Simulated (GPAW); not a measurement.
A run of GPAW 26.7.0:

The input run.py:

```python
import numpy as np
from ase import Atoms
from ase.dft.bandgap import bandgap
from ase.io import write
from gpaw import GPAW, PW, setup_paths
from gpaw.response.df import DielectricFunction

setup_paths.insert(0, '.')

atoms = Atoms(['Sn', 'Sn', 'Sn', 'Sn', 'S', 'S', 'S', 'S'],
              cell=[[11.2, 0.0, 0.0],
                    [0.0, 3.987, 0.0],
                    [0.0, 0.0, 4.334]],
              scaled_positions=[[0.8806, 0.75, 0.8802],
                                [0.6194, 0.25, 0.3802],
                                [0.3806, 0.75, 0.6198],
                                [0.1194, 0.25, 0.1198],
                                [0.1492, 0.75, 0.5207],
                                [0.3508, 0.25, 0.0207],
                                [0.6492, 0.75, 0.9793],
                                [0.8508, 0.25, 0.4793]],
              pbc=True)

calc = GPAW(mode=PW(500),
            xc='BLYP',
            kpts={'size': (2, 4, 3), 'gamma': True},
            occupations={'name': 'fermi-dirac', 'width': 0.001},
            nbands=62,
            convergence={'density': 1e-06},
            maxiter=150,
            txt='gpaw.txt')
atoms.calc = calc
energy = atoms.get_potential_energy()
calc.write('gs.gpw')
write('result.traj', atoms)
print(f'Energy: {energy:.6f} eV')
print('Fermi level:', round(calc.get_fermi_level(), 4), 'eV')
print(f'Gap: {bandgap(calc)[0]:.4f} eV, direct: {bandgap(calc, direct=True)[0]:.4f} eV')

dense = calc.fixed_density(kpts={'size': (4, 4, 4), 'gamma': True},
                           nbands=126, convergence={'bands': 120},
                           update_fermi_level=True, txt='dense.txt')
dense.write('dense.gpw', mode='all')

df = DielectricFunction('dense.gpw', frequencies=np.array([0.0]), hilbert=False, eta=0.001,
                        ecut=50, nbands=120, txt='df.txt')
for q_c in [[0.0, 0.0, 0.25], [0.0, 0.0, 0.5], [0.0, 0.0, 0.75], [0.25, 0.0, 0.0], [0.5, 0.0, 0.0], [0.75, 0.0, 0.0]]:
    e0, e = df.get_dielectric_function(xc='RPA', q_c=q_c, filename=None)
    q = np.linalg.norm(2 * np.pi * np.array(q_c) @ atoms.cell.reciprocal())
    print(q_c, f'|q| = {q:.4f} 1/A: eps {e0[0].real:.4f} without, {e[0].real:.4f} with local fields')
```

Potentials or basis: PAW data sets generated in the run's folder for this functional, pw.

Run with:

```bash
$ gpaw-setup -f BLYP S Sn
$ OMP_NUM_THREADS=1 python run.py
```

Hardware: 1 thread of Arm Neoverse V1, with other jobs on the host.

Estimate the wall time of this run.

Wall time 30 min on 1 thread of Arm Neoverse V1, on a shared host, peak memory 0.95 GiB. Counts: scf iterations 40, plane waves 4934, bands 62, k points 14.
